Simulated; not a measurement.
# NiS (P6_3/mmc): notebook

The runs below take NiS through relaxation of cell and atoms, single point, with BLYP, SVWN5, PBE.

All numbers are computed with an electronic-structure code; they aren't measurements. Logs are shortened: lines on timing, memory, paths and dates and some standing lists are left out, and cuts for length are marked.

## 1. The crystal as given

It takes space group P6_3/mmc (No. 194, hexagonal). The conventional cell has a = 3.425 Å, b = 3.425 Å, c = 5.340 Å, α = 90.00°, β = 90.00°, γ = 120.00°. Ni (site symmetry -3m) is surrounded by 6 S at 2.39 Å and 2 Ni at 2.67 Å. Around S (site symmetry -6m2) lie 6 Ni at 2.39 Å.

## 2. Relaxation of cell and atoms, BLYP, collinear spin, ferromagnetic start

input.yaml

```yaml
crystal:
  lattice:
    - [3.425, 0.0, 0.0]
    - [-1.7125, 2.966137008, 0.0]
    - [0.0, 0.0, 5.34]
  atoms:
    - { symbol: Ni, position: [0.0, 0.0, 0.5], spin: 1.0 }
    - { symbol: Ni, position: [0.0, 0.0, 0.0], spin: 1.0 }
    - { symbol: S, position: [0.6666666667, 0.3333333333, 0.75] }
    - { symbol: S, position: [0.3333333333, 0.6666666667, 0.25] }
hamiltonian:
  xc: blyp
  pseudopotentials: { kind: paw }
magnetization:
  spin_polarized: true
kpoints:
  mp_grid: { grid: [9, 9, 5] }
scf:
  occupations: { method: fermi_dirac, width: 0.05 }
output:
  forces: true
  stress: true
relax:
  f_tol: 0.01
  max_steps: 40
  cell: { stress_tol: 0.05 }
```

Potentials or basis: built-in PAW.

The run is started by

```sh
$ dft run input.yaml --threads 2 --pin off --max-ram 5120MiB --backend cpu --events-out ev --progress --plain --runs-dir out
```

The log of the run:

```text
Warning: RAYON_NUM_THREADS=2 ignored (pool sized by the plan → 2); use --threads N
Engine: dft, aarch64-unknown-linux-gnu
Pseudopotentials: kind: paw
Pseudopotential: Ni, paw, valence charge 18, recommended cutoff 420 eV (normal), Ni.paw
Pseudopotential: S, paw, valence charge 6, recommended cutoff 420 eV (normal), S.paw
Functional definition: BLYP
  parameter beta = 0.0042
  parameter a = 0.04918
  parameter b = 0.132
  parameter c = 0.2533
  parameter d = 0.349
  exchange = b88_x(beta = beta)
  correlation = lyp_c(a = a, b = b, c = c, d = d)
Crystal: 4 atoms, lattice volume = 54.249 Å³
Basis set: ecut = 420 eV, 1085 PW (Γ), exchange–correlation on 48×48×72 points (8 copies of the dense FFT grid, shifted against one another)
Bands: 30, of which v1, the nominal top of the filled ones, is band 24 counted from 1 (23 counted from 0)
Symmetry: 24 space group operations
Space group: P63/mmc (ITA 194), of the structure as read, at distance tolerance 3.8e-5 Å
Magnetic group: BNS 194.263 (UNI 1493), of the structure as read, at distance tolerance 3.8e-5 Å
k-points: 36 of 405
Non-local potential: Ni, projectors of the file, l = 0: 3, l = 1: 2, l = 2: 3, l = 3: 1
Non-local potential: S, projectors of the file, l = 0: 2, l = 1: 2, l = 2: 2
PAW form: soft (Blöchl's): semilocal exchange-correlation on the pseudo side does not see the compensation charge
PAW frozen core: Ni, regenerated for the run's functional, and the local potential with it (the file was generated under x = pbe(κ = 0.804, μ = 0.2195149727645171), c = pbe(β = 0.06672455060314922))
PAW frozen core: S, regenerated for the run's functional, and the local potential with it (the file was generated under x = pbe(κ = 0.804, μ = 0.2195149727645171), c = pbe(β = 0.06672455060314922))
PAW one-centre angular grid: Ni, 590 points (default); XC on 64 Gauss nodes
PAW one-centre angular grid: S, 110 points (default); XC on 64 Gauss nodes
Initial density: superposition of atomic densities (chi_scale 0.1, normalization cell)
Starting moments: Σ|m| = 2 μB on 2 of 4 sites
Initial wavefunctions: pseudopotential atomic-orbital guess
Functional: x = b88, c = lyp
iter 1 solved again at ethr=1.41e-3 eV; its pass at ethr=3.10e-3 eV (dr2=6.75e-1 eV) is discarded
SCF iter   1: F=—  HF=-13506.666998 eV  |F-HF|=—  |Δ(HF+E_count)|=         —  Δρ=3.84e-2 (↑1.97e-2 ↓3.84e-2)  dr2=6.73e-1  dr2_m=9.55e-2  M=1.831 μB ∫|m|=1.834 μB  β_m=0.30  ethr=1.41e-3  ⟨swp⟩=1.0  Hψ=11271  notcnv=0
Mixer restart at iter 1: flushing history
preconditioner: auto → Kerker (q_TF=auto, 2.673 Å⁻¹)  [metal: Δε(μ)=0.004 eV  Ē_g=8.286 eV  σ=0.050 eV  W_gap=0.02  n_scr=22 (ndim 8)  ℏωp=28.5 eV  f_vac=0.000  D(μ)=3.59/eV (n_scr^D=34)]
spin=Collinear: Kerker preconditioning applied to the charge; magnetization (m = ρ↑ − ρ↓) channel mixes plain (no charge-response kernel on spin).
SCF iter   2: F=—  HF=-13507.964676 eV  |F-HF|=—  |Δ(HF+E_count)|=    1.30e0  Δρ=3.60e-2 (↑1.34e-2 ↓3.60e-2)  dr2=5.92e-1  dr2_m=1.10e-1  M=1.678 μB ∫|m|=1.681 μB  β_m=0.65  ethr=1.40e-3  ⟨swp⟩=2.0  Hψ=2523  notcnv=0
SCF iter   3: F=—  HF=-13509.842628 eV  |F-HF|=—  |Δ(HF+E_count)|=    1.88e0  Δρ=2.89e-2 (↑1.09e-2 ↓2.89e-2)  dr2=3.85e-1  dr2_m=1.58e-1  M=1.408 μB ∫|m|=1.413 μB  β_m=0.82  ethr=1.23e-3  ⟨swp⟩=2.2  Hψ=3461  notcnv=0
SCF iter   4: F=—  HF=-13510.615594 eV  |F-HF|=—  |Δ(HF+E_count)|=   7.73e-1  Δρ=4.61e-2 (↑1.01e-2 ↓4.61e-2)  dr2=1.19e0  dr2_m=1.88e-1  M=0.875 μB ∫|m|=0.891 μB  β_m=0.34  ethr=8.03e-4  ⟨swp⟩=2.4  Hψ=4322  notcnv=0  defer=15  recentre
SCF iter   5: F=—  HF=-13510.231001 eV  |F-HF|=—  |Δ(HF+E_count)|=   3.85e-1  Δρ=1.74e-2 (↑1.74e-2 ↓1.36e-2)  dr2=8.09e-2  dr2_m=8.13e-2  M=1.069 μB ∫|m|=1.075 μB  β_m=0.53  ethr=8.03e-4  ⟨swp⟩=2.9  Hψ=4222  notcnv=0  defer=15
SCF iter   6: F=—  HF=-13510.600981 eV  |F-HF|=—  |Δ(HF+E_count)|=         —  Δρ=2.82e-2 (↑2.82e-2 ↓1.17e-2)  dr2=1.24e-1  dr2_m=1.91e-1  M=0.208 μB ∫|m|=0.236 μB  β_m=0.71  ethr=1.69e-4  ⟨swp⟩=2.9  Hψ=4382  notcnv=0  defer=12
Mixer restart at iter 6: flushing history
SCF iter   7: F=—  HF=-13510.598772 eV  |F-HF|=—  |Δ(HF+E_count)|=   2.21e-3  Δρ=2.06e-2 (↑3.50e-3 ↓2.06e-2)  dr2=1.37e-1  dr2_m=5.15e-2  M=0.121 μB ∫|m|=0.137 μB  β_m=0.77  ethr=1.69e-4  ⟨swp⟩=2.7  Hψ=4336  notcnv=0  defer=12
SCF iter   8: F=—  HF=-13510.647329 eV  |F-HF|=—  |Δ(HF+E_count)|=   4.86e-2  Δρ=1.98e-2 (↑1.98e-2 ↓9.64e-3)  dr2=2.68e-1  dr2_m=1.42e-2  M=0.078 μB ∫|m|=0.087 μB  β_m=0.63  ethr=1.69e-4  ⟨swp⟩=3.0  Hψ=5197  notcnv=0  defer=12
SCF iter   9: F=—  HF=-13510.569151 eV  |F-HF|=—  |Δ(HF+E_count)|=   7.82e-2  Δρ=2.84e-3 (↑1.34e-3 ↓2.84e-3)  dr2=7.29e-3  dr2_m=3.39e-4  M=0.020 μB ∫|m|=0.023 μB  β_m=0.79  ethr=1.69e-4  ⟨swp⟩=2.3  Hψ=4207  notcnv=0  defer=12
SCF iter  10: F=—  HF=-13510.567862 eV  |F-HF|=—  |Δ(HF+E_count)|=   1.29e-3  Δρ=4.32e-4 (↑4.32e-4 ↓3.58e-4)  dr2=1.68e-4  dr2_m=1.16e-6  M=0.001 μB ∫|m|=0.002 μB  β_m=0.90  ethr=1.52e-5  ⟨swp⟩=2.2  Hψ=3470  notcnv=0  defer=9
SCF iter  11: F=—  HF=-13510.568005 eV  |F-HF|=—  |Δ(HF+E_count)|=   1.43e-4  Δρ=3.16e-4 (↑3.16e-4 ↓1.74e-4)  dr2=8.07e-5  dr2_m=3.15e-6  M=0.002 μB ∫|m|=0.002 μB  β_m=0.95  ethr=3.49e-7  ⟨swp⟩=2.4  Hψ=3159  notcnv=0  defer=9
SCF iter  12: F=—  HF=-13510.568018 eV  |F-HF|=—  |Δ(HF+E_count)|=   1.24e-5  Δρ=4.16e-5 (↑4.16e-5 ↓1.88e-5)  dr2=8.33e-7  dr2_m=3.04e-7  M=0.000 μB ∫|m|=0.001 μB  β_m=0.97  ethr=1.68e-7  ⟨swp⟩=2.0  Hψ=2833  notcnv=0  defer=9
SCF iter  13: F=—  HF=-13510.568018 eV  |F-HF|=—  |Δ(HF+E_count)|=   3.86e-7  Δρ=8.12e-6 (↑8.12e-6 ↓6.16e-6)  dr2=3.18e-8  dr2_m=1.88e-8  M=-0.000 μB ∫|m|=0.000 μB  β_m=0.99  ethr=1.73e-9  ⟨swp⟩=2.2  Hψ=3701  notcnv=0  defer=9
SCF iter  14: F=—  HF=-13510.568018 eV  |F-HF|=—  |Δ(HF+E_count)|=   1.77e-8  Δρ=4.20e-6 (↑4.20e-6 ↓1.27e-6)  dr2=1.23e-8  dr2_m=1.52e-9  M=-0.000 μB ∫|m|=0.000 μB  β_m=0.96  ethr=6.63e-11  ⟨swp⟩=2.0  Hψ=3388  notcnv=0  defer=9
[... 65 lines left out ...]
Initial wavefunctions: pseudopotential atomic-orbital guess (no wavefunctions were taken with the density)
iter 1 solved again at ethr=8.19e-8 eV; its pass at ethr=3.10e-3 eV (dr2=3.93e-5 eV) is discarded
SCF iter   1: F=—  HF=-13510.643837 eV  |F-HF|=—  |Δ(HF+E_count)|=         —  Δρ=3.95e-4 (↑3.95e-4 ↓3.95e-4)  dr2=2.38e-5  dr2_m=6.14e-11  M=-0.000 μB ∫|m|=0.000 μB  β_m=0.65  ethr=8.19e-8  ⟨swp⟩=3.1  Hψ=15046  notcnv=0
preconditioner: auto → none  [metal: Δε(μ)=0.073 eV  Ē_g=8.272 eV  σ=0.050 eV  W_gap=0.34  n_scr=8 (ndim 8)  ℏωp=27.7 eV  f_vac=0.006  D(μ)=2.82/eV (n_scr^D=22)]
SCF iter   2: F=—  HF=-13510.648493 eV  |F-HF|=—  |Δ(HF+E_count)|=   4.66e-3  Δρ=1.80e-4 (↑1.80e-4 ↓1.80e-4)  dr2=2.76e-5  dr2_m=1.91e-11  M=-0.000 μB ∫|m|=0.000 μB  β_m=0.36  ethr=4.95e-8  ⟨swp⟩=2.0  Hψ=3312  notcnv=0
SCF iter   3: F=—  HF=-13510.648294 eV  |F-HF|=—  |Δ(HF+E_count)|=   1.99e-4  Δρ=1.58e-4 (↑1.58e-4 ↓1.58e-4)  dr2=3.19e-6  dr2_m=1.93e-11  M=-0.000 μB ∫|m|=0.000 μB  β_m=0.40  ethr=4.95e-8  ⟨swp⟩=2.3  Hψ=3380  notcnv=0
SCF iter   4: F=—  HF=-13510.649076 eV  |F-HF|=—  |Δ(HF+E_count)|=   7.82e-4  Δρ=4.69e-5 (↑4.69e-5 ↓4.69e-5)  dr2=2.30e-7  dr2_m=6.66e-12  M=-0.000 μB ∫|m|=0.000 μB  β_m=0.46  ethr=6.65e-9  ⟨swp⟩=1.9  Hψ=2702  notcnv=0
SCF iter   5: F=—  HF=-13510.649151 eV  |F-HF|=—  |Δ(HF+E_count)|=   7.47e-5  Δρ=1.69e-5 (↑1.69e-5 ↓1.68e-5)  dr2=1.86e-7  dr2_m=2.44e-12  M=-0.000 μB ∫|m|=0.000 μB  β_m=0.73  ethr=4.79e-10  ⟨swp⟩=2.0  Hψ=3164  notcnv=0
SCF iter   6: F=—  HF=-13510.649160 eV  |F-HF|=—  |Δ(HF+E_count)|=   8.97e-6  Δρ=3.08e-6 (↑3.08e-6 ↓3.06e-6)  dr2=1.64e-8  dr2_m=1.62e-13  M=-0.000 μB ∫|m|=0.000 μB  β_m=0.81  ethr=3.88e-10  ⟨swp⟩=2.6  Hψ=4029  notcnv=0
SCF iter   7: F=—  HF=-13510.649160 eV  |F-HF|=—  |Δ(HF+E_count)|=   1.45e-7  Δρ=1.05e-6 (↑1.05e-6 ↓1.04e-6)  dr2=2.25e-9  dr2_m=1.29e-14  M=-0.000 μB ∫|m|=0.000 μB  β_m=0.86  ethr=3.41e-11  ⟨swp⟩=2.0  Hψ=3332  notcnv=0
SCF iter   8: F=—  HF=-13510.649148 eV  |F-HF|=—  |Δ(HF+E_count)|=   1.21e-5  Δρ=9.79e-7 (↑9.79e-7 ↓9.79e-7)  dr2=1.05e-9  dr2_m=5.87e-17  M=-0.000 μB ∫|m|=0.000 μB  β_m=0.93  ethr=4.69e-12  ⟨swp⟩=3.0  Hψ=4796  notcnv=0
SCF iter   9: F=—  HF=-13510.649148 eV  |F-HF|=—  |Δ(HF+E_count)|=  4.73e-10  Δρ=9.64e-7 (↑9.64e-7 ↓9.64e-7)  dr2=1.02e-9  dr2_m=2.50e-17  M=-0.000 μB ∫|m|=0.000 μB  β_m=0.95  ethr=2.19e-12  ⟨swp⟩=1.0  Hψ=2160  notcnv=0
SCF iter  10: F=—  HF=-13510.649148 eV  |F-HF|=—  |Δ(HF+E_count)|=   1.92e-9  Δρ=8.85e-7 (↑8.85e-7 ↓8.85e-7)  dr2=8.68e-10  dr2_m=4.07e-17  M=0.000 μB ∫|m|=0.000 μB  β_m=0.97  ethr=2.11e-12  ⟨swp⟩=1.0  Hψ=2160  notcnv=0
SCF iter  11: F=—  HF=-13510.649148 eV  |F-HF|=—  |Δ(HF+E_count)|=   5.70e-9  Δρ=5.20e-7 (↑5.20e-7 ↓5.20e-7)  dr2=2.97e-10  dr2_m=2.06e-17  M=-0.000 μB ∫|m|=0.000 μB  β_m=0.99  ethr=1.81e-12  ⟨swp⟩=2.0  Hψ=3276  notcnv=0
SCF iter  12: F=-13510.649148 eV  HF=-13510.649148 eV  |F-HF|=1.11e-10  |Δ(HF+E_count)|=   3.05e-9  Δρ=1.03e-7 (↑1.03e-7 ↓1.03e-7)  dr2=1.17e-11  dr2_m=2.73e-18  M=0.000 μB ∫|m|=0.000 μB  ethr=1.00e-12  ⟨swp⟩=2.9  Hψ=7628  notcnv=0
the starting moments were not kept: the SCF closed with an absolute magnetisation of 3.0e-9 μB, where they sum to 2 μB in size (2 sites). That is at most 0.1 of that sum. Measured as dr2_m measures the in/out step, that magnetisation stands 5.0e-18 eV from none, at or under the dr2_threshold of 4.0e-11 eV: it is no larger than a step whose dr2_m would equal this threshold.
SCF 6 converged in 12 iterations: F = -13510.649148 eV  dr2 = 1.17e-11
relax step   6: F+E_penalty+E_count = -13510.64914777 eV  Δ(F+E_penalty+E_count) = -7.387e-4 eV  max|allowed force component| = 2.637e-16 eV/Å  Δτ_max = 0.0000 Å  P = +0.021 GPa  Ω = 57.508 Å³  stress off target by 2.66e-2 GPa  SCF on the basis re-selected at this cell (its energy is not comparable with the rows above)  (12 SCF iters)
basis re-selected at this cell: Δ(F+E_penalty+E_count) = -7.387e-4 eV, ΔP = +0.021 GPa vs the last step (what re-selecting the basis moved, of the pressure what is left beyond the Pulay correction that the steps carried, after the strain that the cell walked since its last selection, with what the two solves' SCF thresholds leave and, on support functions, any second-order correction that the steps lacked; it is no measure of the basis error at this ecutwfc). This SCF's stress stands 2.66e-2 GPa from its target on what of the cell is left free (relax.cell.stress_tol is 5.00e-2 GPa) and its largest allowed force component is 2.64e-16 eV/Å (relax.f_tol is 1.00e-2 eV/Å): within both
SCF converged after 12 iterations
Magnetization: 0.0000 μB (24.0000 up, 24.0000 down)
Absolute magnetization: 0.0000 μB (∫|ρ↑−ρ↓|, with the PAW one-centre terms)
Spin contamination: 0.0000 ħ² per cell (⟨S²⟩ above its minimum at these occupations)
Per-site moments (μB) at R_I (Å): [(9.021702099712683e-10, 1.0041984528805443), (9.021702515210471e-10, 1.004198452880544), (-8.091960166647932e-11, 1.004198452880544), (-8.091948297544582e-11, 1.0041984528805443)]
Free energy (F): -13510.649148 eV
Harris-Foulkes:  -13510.649148 eV  (|F-HF|=1.11e-10)
Internal energy: -13510.625679 eV  (E = F + TS)
E sigma→0 (E₀):  -13510.637413 eV
Entropy (-TS):   -0.023469 eV (-5.867 meV/atom)
Fermi energy:    12.297286 eV
--- Per-component energies (eV) ---
  E_band       = -715.788107
  E_kinetic    = 780.260452
  E_local      = -9178.119405  (includes V_loc(G=0)·N_el)
  E_nonlocal   = 1334.537320
  E_hartree    = 3904.221742
  E_xc         = -356.695679
  E_vxc        = -382.200616  (∫ρ·V_xc dr)
  E_paw        = -4503.833000  (= ΣΔE_a)
  E_vpaw       = -1078.710327  (= ΣTr[D̂ρ^β])
  E_aug_tail   = 0.000963  (compensation charges beyond the density's cutoff)
  E_ewald      = -5491.041304
  E_core_change = 0.043232  (= ΣΔE_core)
  E_smearing   = -0.023469  (= −TS)
  E_closure    = 0.000000  (closes the sum)
  Σ components = -13510.649148   (vs F -13510.649148, Δ=0.00e0)
--- Forces (eV/Å), atoms counted from 1 ---
  atom   1  Ni    -0.00000000    -0.00000000     0.00000000
  atom   2  Ni     0.00000000     0.00000000    -0.00000000
  atom   3  S     -0.00000000    -0.00000000     0.00000000
  atom   4  S      0.00000000     0.00000000    -0.00000000
  max |Σ_I F_I| component: 1.85e-17 eV/Å
--- Stress (GPa, compression-positive) ---
        0.026590       0.000000      -0.000000
        0.000000       0.026590       0.000000
       -0.000000       0.000000       0.009865
  P = ⅓ Tr σ = 0.0210 GPa (0.210 kbar)
--- Relaxed structure (5 steps of the walk, 5 accepted, 1 SCFs on fresh bases) ---
  F+E_penalty+E_count = -13510.64914777 eV   max|allowed force component| = 2.637e-16 eV/Å   (the final SCF, on the basis selected at the relaxed cell)
  cell:  # Å, volume = 57.5076 Å³
    - [3.5236041563180565, 1.8586549454980122e-33, -2.3233186818725153e-34]
    - [-1.7618020781590282, 3.0515307122518713, 1.6659950486085435e-18]
    - [-3.622342120034785e-34, 2.999326577171735e-18, 5.348357077447129]
  atoms:
    - { symbol: Ni, position: [-2.8888949165808538e-34, 9.62964972193618e-35, 0.5] }
    - { symbol: Ni, position: [-2.3603050767456184e-34, 5.174155544076898e-35, 3.005508652289694e-35] }
    - { symbol: S, position: [0.6666666666666667, 0.33333333333333337, 0.7500000000000001] }
    - { symbol: S, position: [0.33333333333333337, 0.6666666666666667, 0.25] }
```

Wall time 25 s (2 threads of Arm Neoverse V1, shared host); peak memory 0.4 GiB.

Results:

- Free energy: -13510.6491 eV
- Relaxed volume: 14.38 Å³/atom
- Relaxed cell: a = 3.524 Å, b = 3.524 Å, c = 5.348 Å, α = 90.00°, β = 90.00°, γ = 120.00°
- Space group after relaxing (to 0.05 Å): P6_3/mmc (No. 194)
- Energy gained by relaxing: 20.3 meV/atom
- Ionic steps: 6
- Pressure after relaxing: 0.0 GPa
- Net moment: 0.00 μB per cell
- Absolute moment: 0.00 μB per cell

Step by step:
```csv
step,energy change (eV),largest force (eV/Å),volume (Å³)
1,0.0000,0.0000,54.25
2,-0.0652,0.0000,55.98
3,-0.0801,0.0000,57.30
4,-0.0804,0.0000,57.49
5,-0.0804,0.0000,57.51
6,-0.0811,0.0000,57.51
```

Final structure:
```xyz
4
Lattice="3.5236 0.0000 0.0000 -1.7618 3.0515 0.0000 0.0000 0.0000 5.3484" Properties=species:S:1:pos:R:3 pbc="T T T"
Ni    0.0000    0.0000    2.6742
Ni    0.0000    0.0000    0.0000
S     1.7618    1.0172    4.0113
S     0.0000    2.0344    1.3371
```

Caveat: the plane-wave basis is chosen anew once the cell has moved, so the energies of steps on either side of that aren't comparable; the PAW data sets come from PBE, with cores solved anew for the run's functional, which leaves a small shift of forces and pressure; the starting moments weren't kept.

## 3. Relaxation of cell and atoms, SVWN5, collinear spin, ferromagnetic start

input.yaml, as its differences from that of step 2:

```diff
@@ -11,3 +11,3 @@
 hamiltonian:
-  xc: blyp
+  xc: { exchange: slater, correlation: vwn5 }
   pseudopotentials: { kind: paw }
@@ -22,2 +22,6 @@
   stress: true
+  write_density: true
+  write_potential: true
+  elf: true
+  volumetric_format: npy
 relax:
```

Potentials or basis: built-in PAW.

The run is started by

```sh
$ dft run input.yaml --threads 2 --pin off --max-ram 5120MiB --backend cpu --events-out ev --progress --plain --runs-dir out
```

Run time: 27 s. Hardware: 2 threads of Arm Neoverse V1, shared host; peak memory 0.38 GiB.

It converged, with:

- Free energy: -13288.3921 eV
- Relaxed volume: 12.39 Å³/atom
- Relaxed cell: a = 3.379 Å, b = 3.379 Å, c = 5.013 Å, α = 90.00°, β = 90.00°, γ = 120.00°
- Space group after relaxing (to 0.05 Å): P6_3/mmc (No. 194)
- Energy gained by relaxing: 58.5 meV/atom
- Ionic steps: 6
- Pressure after relaxing: 0.0 GPa
- Band gap on the k mesh: none (metal or under the smearing width)
- Net moment: 0.00 μB per cell
- Absolute moment: 0.00 μB per cell

Step by step:
```
step  energy change (eV)  largest force (eV/Å)  volume (Å³)
   1              0.0000                0.0000        54.25
   2             -0.1879                0.0000        51.53
   3             -0.2320                0.0000        49.12
   4             -0.2352                0.0000        49.53
   5             -0.2352                0.0000        49.56
   6             -0.2338                0.0000        49.56
```

Final structure:
```yaml
crystal:
  lattice:
    - [3.37850, 0.00000, 0.00000]
    - [-1.68925, 2.92587, 0.00000]
    - [0.00000, 0.00000, 5.01319]
  atoms:
    - { symbol: Ni, position: [0.00000, 0.00000, 0.50000] }
    - { symbol: Ni, position: [0.00000, 0.00000, 0.00000] }
    - { symbol: S, position: [0.66667, 0.33333, 0.75000] }
    - { symbol: S, position: [0.33333, 0.66667, 0.25000] }
```

Levels at points of the mesh, in eV from the Fermi level:
Spin up:
```
           k point  band 21  band 22  band 23  band 24  band 25  band 26  band 27  band 28
(0.00, 0.00, 0.00)    -1.61    -1.61    -0.60    -0.26     1.68     1.68     3.19     5.03
```
Spin down:
```
           k point  band 22  band 23  band 24  band 25  band 26  band 27
(0.00, 0.00, 0.00)    -1.61    -0.60    -0.26     1.68     1.68     3.19
```

Caveat: the plane-wave basis is chosen anew once the cell has moved, so the energies of steps on either side of that aren't comparable; the PAW data sets come from PBE, with cores solved anew for the run's functional, which leaves a small shift of forces and pressure; the starting moments weren't kept.

## 4. Single point, PBE, collinear spin, ferromagnetic start

input.yaml, as its differences from that of step 3:

```diff
@@ -11,3 +11,3 @@
 hamiltonian:
-  xc: { exchange: slater, correlation: vwn5 }
+  xc: pbe
   pseudopotentials: { kind: paw }
@@ -19,2 +19,4 @@
   occupations: { method: fermi_dirac, width: 0.05 }
+basis:
+  ecutwfc: "500 eV"
 output:
@@ -22,9 +24,2 @@
   stress: true
-  write_density: true
-  write_potential: true
-  elf: true
-  volumetric_format: npy
-relax:
-  f_tol: 0.01
-  max_steps: 40
-  cell: { stress_tol: 0.05 }
+  eigenvalues: true
```

The run is started by

```sh
$ dft run input.yaml --threads 2 --pin off --max-ram 5120MiB --backend cpu --events-out ev --progress --plain --runs-dir out
```

Run time: 7.5 s. Hardware: 2 threads of Arm Neoverse V1, shared host; peak memory 0.42 GiB.

It converged, with:

| Item | Value |
| --- | --- |
| Free energy | -13484.6589 eV |
| Pressure | -1.7 GPa |
| Band gap on the k mesh | none (metal or under the smearing width) |
| Net moment | 0.00 μB per cell |
| Absolute moment | 0.00 μB per cell |

Stress tensor (GPa, compression positive):
```
-0.41  0.00  0.00
 0.00 -0.41  0.00
 0.00  0.00 -4.17
```

Levels at points of the mesh, in eV from the Fermi level:
Spin up:
```csv
k point,band 22,band 23,band 24,band 25,band 26,band 27
"(0.00, 0.00, 0.00)",-1.46,-0.97,-0.45,1.52,1.52,3.68
```
Spin down:
```csv
k point,band 21,band 22,band 23,band 24,band 25,band 26,band 27,band 28
"(0.00, 0.00, 0.00)",-1.46,-1.46,-0.97,-0.45,1.52,1.52,3.68,4.31
```

Caveat: the starting moments weren't kept. With open d or f shells a metallic result of PBE can be an artefact of self-interaction; +U or a hybrid may open a gap.

## 5. The runs side by side

```csv
task,level,cell,cutoff (eV),gap on the mesh (eV),pressure (GPa),moment (μB),relaxed volume (Å³/atom)
relaxation of cell and atoms,BLYP,relaxed,420,-,0.0,0.00,14.38
relaxation of cell and atoms,SVWN5,relaxed,420,none,0.0,0.00,12.39
single point,PBE,as given,500,none,-1.7,0.00,-
```

Alike in all rows: potentials or basis built-in PAW; spin collinear, ferromagnetic start; k mesh 9 × 9 × 5; smearing fermi-dirac 0.05 eV.

Caveats: the starting moments weren't kept; the plane-wave basis is chosen anew once the cell has moved, so the energies of steps on either side of that aren't comparable (some runs); the PAW data sets come from PBE, with cores solved anew for the run's functional, which leaves a small shift of forces and pressure (some runs).

Total energies depend on the potentials used, so only differences within one code and one set of settings carry meaning.
